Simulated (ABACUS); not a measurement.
# Si (Fd-3m) in ABACUS: further runs

One crystal, Si, is run at these levels: WC; tasks: band structure, equation of state.

Everything below comes from runs of ABACUS 3.10.1. Logs are shortened: lines on timing, memory, paths and dates and some standing lists are left out, and cuts for length are marked.

## (1) The crystal as given

It takes space group Fd-3m (No. 227, cubic). The conventional cell has a = 5.444 Å, b = 5.444 Å, c = 5.444 Å, α = 90.00°, β = 90.00°, γ = 90.00°. Si (site symmetry -43m) is surrounded by 4 Si at 2.36 Å.

## (2) Band structure, WC

INPUT

```
INPUT_PARAMETERS
suffix              Si
calculation         nscf
basis_type          pw
pseudo_dir          ./
symmetry            -1
dft_functional      wc
ecutwfc             36.0
pseudo_rcut         10
nspin               1
nbands              14
ks_solver           dav
smearing_method     fd
smearing_sigma      0.00367493
scf_thr             1e-08
scf_nmax            100
mixing_type         broyden
mixing_beta         0.7
init_chg            file
pw_diag_thr         1e-07
out_band            1
kpar                4
```

STRU

```
ATOMIC_SPECIES
Si 28.0850 Si.upf

LATTICE_CONSTANT
1.8897261246

LATTICE_VECTORS
0.0000000000 2.7218511850 2.7218511850
2.7218511850 0.0000000000 2.7218511850
2.7218511850 2.7218511850 0.0000000000

ATOMIC_POSITIONS
Direct

Si
0.0
2
0.0000000000 0.0000000000 0.0000000000 1 1 1
0.2500000000 0.2500000000 0.2500000000 1 1 1
```

KPT

```
K_POINTS
12
Line
0.00000000 0.00000000 0.00000000 10 // G
0.50000000 0.00000000 0.50000000 10 // X
0.50000000 0.25000000 0.75000000 10 // W
0.37500000 0.37500000 0.75000000 10 // K
0.00000000 0.00000000 0.00000000 10 // G
0.50000000 0.50000000 0.50000000 10 // L
0.62500000 0.25000000 0.62500000 10 // U
0.50000000 0.25000000 0.75000000 10 // W
0.50000000 0.50000000 0.50000000 10 // L
0.37500000 0.37500000 0.75000000 1 // K
0.62500000 0.25000000 0.62500000 10 // U
0.50000000 0.00000000 0.50000000 1 // X
```

Potentials or basis: PseudoDojo NC SR 0.4 PBEsol stringent, plane waves.

Started as:

```console
OMP_NUM_THREADS=1 mpirun -np 4 abacus > log
```

running log:

```text
ABACUS v3.10.1

               Atomic-orbital Based Ab-initio Computation at UStc

 ------------------------------------------------------------------------------------

 READING GENERAL INFORMATION
                           global_out_dir = OUT.Si/
                           global_in_card = INPUT
                               pseudo_dir = ./
                              orbital_dir =
                                    DSIZE = 4
                                    GSIZE = 1

 READING UNITCELL INFORMATION
                                    ntype = 1
                  lattice constant (Bohr) = 1.88973
              lattice constant (Angstrom) = 1

 READING ATOM TYPE 1
                               atom label = Si
                      L=0, number of zeta = 1
                      L=1, number of zeta = 1
                      L=2, number of zeta = 1
             number of atom for this type = 2

                        TOTAL ATOM NUMBER = 2
DIRECT COORDINATES
    atom                   x                   y                   z     mag                  vx                  vy                  vz
taud_Si1            0.0000000000        0.0000000000        0.0000000000  0.0000        0.0000000000        0.0000000000        0.0000000000
taud_Si2            0.2500000000        0.2500000000        0.2500000000  0.0000        0.0000000000        0.0000000000        0.0000000000

                          Volume (Bohr^3) = 272.157
                             Volume (A^3) = 40.3295

 Lattice vectors: (Cartesian coordinate: in unit of a_0)
                   +0            +2.72185            +2.72185
             +2.72185                  +0            +2.72185
             +2.72185            +2.72185                  +0
 Reciprocal vectors: (Cartesian coordinate: in unit of 2 pi/a_0)
            -0.183699           +0.183699           +0.183699
            +0.183699           -0.183699           +0.183699
            +0.183699           +0.183699           -0.183699
 The esolver type has been set to : ksdft_pw

                PAO radial cut off (Bohr) = 10

 Read in pseudopotential file is Si.upf
                     pseudopotential type = NC
          exchange-correlation functional = PBESOL
                 nonlocal core correction = 1
                        valence electrons = 4
                                     lmax = 2
                           number of zeta = 2
                     number of projectors = 6
                           L of projector = 0
                           L of projector = 0
                           L of projector = 1
                           L of projector = 1
                           L of projector = 2
                           L of projector = 2
 XC functional updated to : wc
          exchange-correlation functional = WC
     initial pseudo atomic orbital number = 8

 SETUP THE ELECTRONS NUMBER
            electron number of element Si = 4
      total electron number of element Si = 8
            AUTOSET number of electrons:  = 8
                           occupied bands = 4
                                   NBANDS = 14
                                   NLOCAL = 18

 SETUP THE PLANE WAVE BASIS
 energy cutoff for charge/potential (unit:Ry) = 144
            fft grid for charge/potential = [ 27, 27, 27 ]
                        fft grid division = [ 1, 1, 1 ]
        big fft grid for charge/potential = [ 27, 27, 27 ]
                                     nbxx = 19683
                                     nrxx = 19683

 SETUP PLANE WAVES FOR CHARGE/POTENTIAL
                    number of plane waves = 7823
                         number of sticks = 517

 PARALLEL PW FOR CHARGE/POTENTIAL
     PROC   COLUMNS(POT)             PW
        1            517           7823
 --------------- sum -------------------
        1            517           7823
                            number of |g| = 130
                                  max |g| = 12.9581
                                  min |g| = 0

----------- Double Check Mixing Parameters Begin ------------
mixing_type: broyden
mixing_beta: 0.7
mixing_gg0: 1
mixing_gg0_min: 0.1
mixing_ndim: 8
----------- Double Check Mixing Parameters End ------------

 SETUP K-POINTS
                                    nspin = 1
                                   nkstot = 102
K-POINTS DIRECT COORDINATES
 KPOINTS    DIRECT_X    DIRECT_Y    DIRECT_Z  WEIGHT
       1  0.00000000  0.00000000  0.00000000  1.0000
       2  0.05000000  0.00000000  0.05000000  1.0000
       3  0.10000000  0.00000000  0.10000000  1.0000
       4  0.15000000  0.00000000  0.15000000  1.0000
       5  0.20000000  0.00000000  0.20000000  1.0000
       6  0.25000000  0.00000000  0.25000000  1.0000
[... 22 lines left out ...]
      29  0.40000000  0.35000000  0.75000000  1.0000
      30  0.38750000  0.36250000  0.75000000  1.0000
[... 72 further k points ...]

           k-point number in this process = 26
       minimum distributed K point number = 25

[... K-POINTS CARTESIAN COORDINATES: 26 rows ...]

[... K-POINTS DIRECT COORDINATES: 26 rows ...]

 SETUP PLANE WAVES FOR WAVE FUNCTIONS
     energy cutoff for wavefunc (unit:Ry) = 36
              fft grid for wave functions = [ 27, 27, 27 ]
                    number of plane waves = 1363
                         number of sticks = 163

 PARALLEL PW FOR WAVE FUNCTIONS
     PROC   COLUMNS(POT)             PW
        1            163           1363
 --------------- sum -------------------
        1            163           1363

 SETUP NONLOCAL PSEUDOPOTENTIALS IN PLANE WAVE BASIS
 Si non-local projectors:
 projector 1 L=0
 projector 2 L=0
 projector 3 L=1
 projector 4 L=1
 projector 5 L=2
 projector 6 L=2
      TOTAL NUMBER OF NONLOCAL PROJECTORS = 36

 Init Non-Local PseudoPotential table :
 Init Non-Local-Pseudopotential done.

                                     npwx = 1010

 Make real space PAO into reciprocal space.
       max mesh points in Pseudopotential = 1001
     dq(describe PAO in reciprocal space) = 0.01
                                    max q = 724

 number of pseudo atomic orbitals for Si is 2
WARNING: norm of atomic wavefunction # 2 of atomic type Si is 0.999853, renormalized

 -------------------------------------------
 NONSELF-CONSISTENT
 -------------------------------------------
                                 init_chg = file
 try to read charge from file
 Read in the charge density: OUT.Si//Si-CHARGE-DENSITY.restart

 PW ALGORITHM --------------- ION=   1  ELEC=   1--------------------------------
 k(1/102) Iter steps (avg)=11 threshold=1e-07
 k(2/102) Iter steps (avg)=10 threshold=1e-07
 k(3/102) Iter steps (avg)=12 threshold=1e-07
 k(4/102) Iter steps (avg)=11 threshold=1e-07
 k(5/102) Iter steps (avg)=12 threshold=1e-07
 k(6/102) Iter steps (avg)=14 threshold=1e-07
 k(7/102) Iter steps (avg)=16 threshold=1e-07
 k(8/102) Iter steps (avg)=18 threshold=1e-07
 k(9/102) Iter steps (avg)=18 threshold=1e-07
 k(10/102) Iter steps (avg)=14 threshold=1e-07
[... 6 lines left out ...]
 k(17/102) Iter steps (avg)=21 threshold=1e-07
 k(18/102) Iter steps (avg)=23 threshold=1e-07
 k(19/102) Iter steps (avg)=22 threshold=1e-07
 k(20/102) Iter steps (avg)=20 threshold=1e-07
 k(21/102) Iter steps (avg)=19 threshold=1e-07
 k(22/102) Iter steps (avg)=19 threshold=1e-07
 k(23/102) Iter steps (avg)=21 threshold=1e-07
 k(24/102) Iter steps (avg)=22 threshold=1e-07
 k(25/102) Iter steps (avg)=24 threshold=1e-07
 k(26/102) Iter steps (avg)=25 threshold=1e-07
[... levels at 26 k points of this process ...]

 Density error is 0.00000000000
                          Error Threshold = 1.00000000000e-07
----------------------------------------------------------
     Energy           Rydberg                 eV
----------------------------------------------------------
 E_KohnSham     -16.9567191372       -230.7079996519
 E_KS(sigma->0) -16.9567035408       -230.7077874523
 E_Harris       -16.9567191372       -230.7079996519
 E_band         0.5966281814         8.1175428547
 E_one_elec     4.8727183199         66.2967339002
 E_Hartree      1.0887071282         14.8126203967
 E_xc           -6.1614543223        -83.8308867501
 E_Ewald        -16.7566590703       -227.9860427996
 E_entropy(-TS) -0.0000311928        -0.0004243992
 E_descf        0.0000000000         0.0000000000
 E_exx          0.0000000000         0.0000000000
 E_Fermi        0.4681437261         6.3694221573
----------------------------------------------------------

 charge density convergence is achieved
 final etot is -230.70799965 eV
 EFERMI = 6.3694221573 eV

 STATE ENERGY(eV) AND OCCUPATIONS    NSPIN == 1
 1/26 kpoint (Cartesian) = 0.0000 0.0000 0.0000 (965 pws)
       1       -5.83567      0.0196078
       2        6.09887      0.0195206
       3        6.09887      0.0195206
       4        6.09887      0.0195206
       5        8.62999    4.54354e-22
       6        8.62999    4.54354e-22
       7        8.62999    4.54354e-22
       8        9.31519    5.07931e-28
       9        13.7526    1.45669e-66
      10        13.8155    4.13278e-67
      11        13.8155    4.13278e-67
      12        17.1852        0.00000
      13        17.1852        0.00000
      14        17.1852        0.00000

 2/26 kpoint (Cartesian) = 0.0000 0.018370 0.0000 (953 pws)
       1       -5.79204      0.0196078
       2        5.81324      0.0196076
       3        5.92247      0.0196053
       4        5.92247      0.0196053
       5        8.51882    4.19737e-21
       6        8.85964    4.59909e-24
       7        8.85964    4.59909e-24
       8        9.59126    2.03191e-30
       9        13.4726    3.93725e-64
      10        13.8637    1.57624e-67
      11        13.9496    2.83014e-68
      12        17.2618        0.00000
      13        17.2618        0.00000
      14        17.4139        0.00000

 3/26 kpoint (Cartesian) = 0.0000 0.036740 0.0000 (970 pws)
       1       -5.66139      0.0196078
       2        5.14887      0.0196078
       3        5.52105      0.0196078
       4        5.52105      0.0196078
       5        8.23288    1.27823e-18
       6        9.41952    6.30330e-29
       7        9.41952    6.30330e-29
       8        10.1566    2.49569e-35
       9        12.7947    3.04278e-58
      10        14.0082    8.76200e-69
      11        14.4911    5.60401e-73
      12        17.4906        0.00000
      13        17.4906        0.00000
      14        17.8761        0.00000

 4/26 kpoint (Cartesian) = 0.0000 0.055110 0.0000 (986 pws)
       1       -5.44444      0.0196078
       2        4.33483      0.0196078
       3        5.05821      0.0196078
       4        5.05821      0.0196078
       5        7.86439    2.02920e-15
       6        10.1433    3.26078e-35
       7        10.1433    3.26078e-35
       8        10.4002    1.91181e-37
       9        12.5015    1.07134e-55
      10        14.2488    7.12602e-71
      11        15.2793    7.98843e-80
      12        17.8674        0.00000
      13        17.8674        0.00000
      14        18.3863        0.00000

 5/26 kpoint (Cartesian) = 0.0000 0.073479 0.0000 (982 pws)
       1       -5.14243      0.0196078
       2        3.46574      0.0196078
       3        4.61042      0.0196078
       4        4.61042      0.0196078
       5        7.48762    3.80062e-12
       6        9.89155    5.00772e-33
       7        10.9506    3.16876e-42
       8        10.9506    3.16876e-42
       9        13.0755    1.10727e-60
      10        14.5855    8.48029e-74
      11        16.2273    4.65443e-88
      12        18.3774        0.00000
      13        18.3774        0.00000
      14        18.9501        0.00000

 6/26 kpoint (Cartesian) = 0.0000 0.091849 0.0000 (998 pws)
       1       -4.75723      0.0196078
       2        2.57612      0.0196078
       3        4.20954      0.0196078
       4        4.20954      0.0196078
       5        7.14859    3.34715e-09
       6        9.13642    1.81396e-26
       7        11.8063    1.17102e-49
       8        11.8063    1.17102e-49
       9        14.0284    5.85749e-69
      10        15.0177    1.49475e-77
      11        17.2622        0.00000
      12        18.9698        0.00000
      13        18.9698        0.00000
      14        19.6077        0.00000

[... levels at 20 further k points ...]

 --------------------------------------------
 !FINAL_ETOT_IS -230.7079996519298 eV
 --------------------------------------------

 Output bands in file: OUT.Si/BANDS_1.dat
```

Run time: 2.2 s. Hardware: 4 MPI ranks of Intel Xeon Platinum 8488C (Sapphire Rapids), shared host; peak memory 0.36 GiB.

What came out:

```
Band gap along the path : 0.49 eV, indirect (least direct gap 2.53 eV)
```

Levels at the corners of the path, in eV from the Fermi level:
```tsv
point	band 1	band 2	band 3	band 4	band 5	band 6	band 7	band 8	band 9
Γ	-12.21	-0.28	-0.28	-0.28	2.25	2.25	2.25	2.94	7.38
X	-8.08	-8.08	-3.13	-3.13	0.34	0.34	9.72	9.72	10.64
W	-7.91	-7.91	-4.15	-4.15	3.90	3.90	4.65	4.65	10.21
K	-8.49	-7.49	-4.60	-2.70	0.83	3.77	7.13	7.64	7.83
Γ	-12.21	-0.28	-0.28	-0.28	2.25	2.25	2.25	2.94	7.38
L	-9.88	-7.25	-1.47	-1.47	1.16	3.02	3.02	7.22	10.23
U	-8.49	-7.49	-4.60	-2.70	0.83	3.77	7.13	7.64	7.83
W	-7.91	-7.91	-4.15	-4.15	3.90	3.90	4.65	4.65	10.21
L	-9.88	-7.25	-1.47	-1.47	1.16	3.02	3.02	7.22	10.23
K	-8.49	-7.49	-4.60	-2.70	0.83	3.77	7.13	7.64	7.83
U	-8.49	-7.49	-4.60	-2.70	0.83	3.77	7.13	7.64	7.83
X	-8.08	-8.08	-3.13	-3.13	0.34	0.34	9.72	9.72	10.64
```

Caveat: the density is read from an earlier self-consistent run, whose mesh may be coarse; the potentials were made for another functional, which shifts forces and pressure.

## (3) Equation of state, WC, 18.95 Å³/atom (volume scaled by 0.94)

run_abacus.py

```python
"""ABACUS run from a structure file: ASE reads it, the script writes STRU, KPT and INPUT."""
import re
import subprocess
from ase.io import read
from ase.units import Bohr

atoms = read("POSCAR")
atoms = atoms[(-atoms.numbers).argsort(kind="stable")]  # ABACUS lists atoms element by element
pseudo = {'Si': 'Si.upf'}
orbital = {}
magmoms = None
kmesh = [6, 6, 6]
params = {
    'suffix': 'Si',
    'calculation': 'scf',
    'basis_type': 'pw',
    'pseudo_dir': './',
    'symmetry': 1,
    'dft_functional': 'wc',
    'ecutwfc': 36,
    'pseudo_rcut': 10,
    'nspin': 1,
    'nbands': 8,
    'ks_solver': 'dav',
    'smearing_method': 'fd',
    'smearing_sigma': 0.00367493,
    'scf_thr': 1e-08,
    'scf_nmax': 100,
    'mixing_type': 'broyden',
    'mixing_beta': 0.7,
    'cal_force': 1,
    'cal_stress': 1,
    'kpar': 4,
}

symbols = atoms.get_chemical_symbols()
elements = list(dict.fromkeys(symbols))
lines = ["ATOMIC_SPECIES"] + [f"{e} {atoms.get_masses()[symbols.index(e)]:.4f} {pseudo[e]}" for e in elements]
if orbital:
    lines += ["", "NUMERICAL_ORBITAL"] + [orbital[e] for e in elements]
lines += ["", "LATTICE_CONSTANT", f"{1 / Bohr:.10f}", "", "LATTICE_VECTORS"]
lines += [" ".join(f"{x:.10f}" for x in v) for v in atoms.cell]
lines += ["", "ATOMIC_POSITIONS", "Direct"]
for e in elements:
    lines += ["", e, "0.0", str(symbols.count(e))]
    for i, p in enumerate(atoms.get_scaled_positions(wrap=False)):
        if symbols[i] == e:
            mag = "" if magmoms is None else " mag " + " ".join(str(x) for x in (magmoms[i] if isinstance(magmoms[i], list) else [magmoms[i]]))
            lines.append(" ".join(f"{x:.10f}" for x in p) + " 1 1 1" + mag)
open("STRU", "w").write("\n".join(lines) + "\n")
open("KPT", "w").write("K_POINTS\n0\nGamma\n%d %d %d 0 0 0\n" % tuple(kmesh))
open("INPUT", "w").write("INPUT_PARAMETERS\n" + "".join(f"{k:<20s}{v}\n" for k, v in params.items()))

done = subprocess.run(['mpirun', '-np', '4', 'abacus'])
if done.returncode:
    raise SystemExit(done.returncode)
log = open("OUT.Si/running_scf.log").read()
print("final energy (eV):", re.findall(r"FINAL_ETOT_IS (\S+)", log))
```

POSCAR

```
Si
1.0
    0.0000000000      2.6662876123      2.6662876123
    2.6662876123      0.0000000000      2.6662876123
    2.6662876123      2.6662876123      0.0000000000
Si
2
Direct
    0.5000000000      0.5000000000      0.5000000000
    0.7500000000      0.7500000000      0.7500000000
```

Potentials or basis: PseudoDojo NC SR 0.4 PBEsol stringent, plane waves.

Started as:

```console
OMP_NUM_THREADS=1 python run_abacus.py > log
```

Wall time 1.2 s (4 MPI ranks of Intel Xeon Platinum 8488C (Sapphire Rapids), shared host); peak memory 0.36 GiB.

It converged, with:

- Free energy: -230.4666 eV
- Pressure: 6.0 GPa
- Band gap on the k mesh: 0.49 eV, indirect (least direct gap 2.56 eV)

Caveat: the potentials were made for another functional, which shifts forces and pressure.

## (4) Equation of state, WC, 19.76 Å³/atom (volume scaled by 0.98)

run_abacus.py is that of step 3.

POSCAR

```
Si
1.0
    0.0000000000      2.7035831784      2.7035831784
    2.7035831784      0.0000000000      2.7035831784
    2.7035831784      2.7035831784      0.0000000000
Si
2
Direct
    0.5000000000      0.5000000000      0.5000000000
    0.7500000000      0.7500000000      0.7500000000
```

Started as:

```console
OMP_NUM_THREADS=1 python run_abacus.py > log
```

Wall time 1.2 s (4 MPI ranks of Intel Xeon Platinum 8488C (Sapphire Rapids), shared host); peak memory 0.36 GiB.

It converged, with:

```yaml
Free_energy: -230.5036 eV
Pressure: 1.5 GPa
Band_gap_on_the_k_mesh: 0.57 eV, indirect (least direct gap 2.54 eV)
```

Caveat: the potentials were made for another functional, which shifts forces and pressure.

## (5) Equation of state, WC, 20.57 Å³/atom (volume scaled by 1.02)

run_abacus.py is that of step 4.

POSCAR

```
Si
1.0
    0.0000000000      2.7398772164      2.7398772164
    2.7398772164      0.0000000000      2.7398772164
    2.7398772164      2.7398772164      0.0000000000
Si
2
Direct
    0.5000000000      0.5000000000      0.5000000000
    0.7500000000      0.7500000000      0.7500000000
```

Started as:

```console
OMP_NUM_THREADS=1 python run_abacus.py > log
```

Run time: 1.2 s. Hardware: 4 MPI ranks of Intel Xeon Platinum 8488C (Sapphire Rapids), shared host; peak memory 0.36 GiB.

Results (log left out):

```yaml
Free_energy: -230.4995 eV
Pressure: -2.2 GPa
Band_gap_on_the_k_mesh: 0.65 eV, indirect (least direct gap 2.52 eV)
```

Caveat: the potentials were made for another functional, which shifts forces and pressure.

## (6) Equation of state, WC, 21.37 Å³/atom (volume scaled by 1.06)

run_abacus.py is that of step 5.

POSCAR

```
Si
1.0
    0.0000000000      2.7752343705      2.7752343705
    2.7752343705      0.0000000000      2.7752343705
    2.7752343705      2.7752343705      0.0000000000
Si
2
Direct
    0.5000000000      0.5000000000      0.5000000000
    0.7500000000      0.7500000000      0.7500000000
```

Potentials or basis: PseudoDojo NC SR 0.4 PBEsol stringent, plane waves.

Started as:

```console
OMP_NUM_THREADS=1 python run_abacus.py > log
```

It took 1.4 s on 4 MPI ranks of Intel Xeon Platinum 8488C (Sapphire Rapids), shared host; peak memory 0.36 GiB.

The run converged. Its results:

```
Free energy            : -230.4619 eV
Pressure               : -5.2 GPa
Band gap on the k mesh : 0.71 eV, indirect (least direct gap 2.37 eV)
```

Caveat: the potentials were made for another functional, which shifts forces and pressure.

## (7) Equation of state, WC

No new run: the results of the series are fitted here.

Results:

```yaml
Equilibrium_volume: 20.07 Å³/atom
Bulk_modulus: 94 GPa
Pressure_derivative_of_the_bulk_modulus: "4.3 (rough: it moves with the points fitted)"
```

Energy against volume, from the lowest point:
```
volume (Å³/atom)  energy (meV/atom)
          18.955              18.52
          19.761               0.00
          20.568               2.10
          21.375              20.86
```

Caveat: the potentials were made for another functional, which shifts forces and pressure.
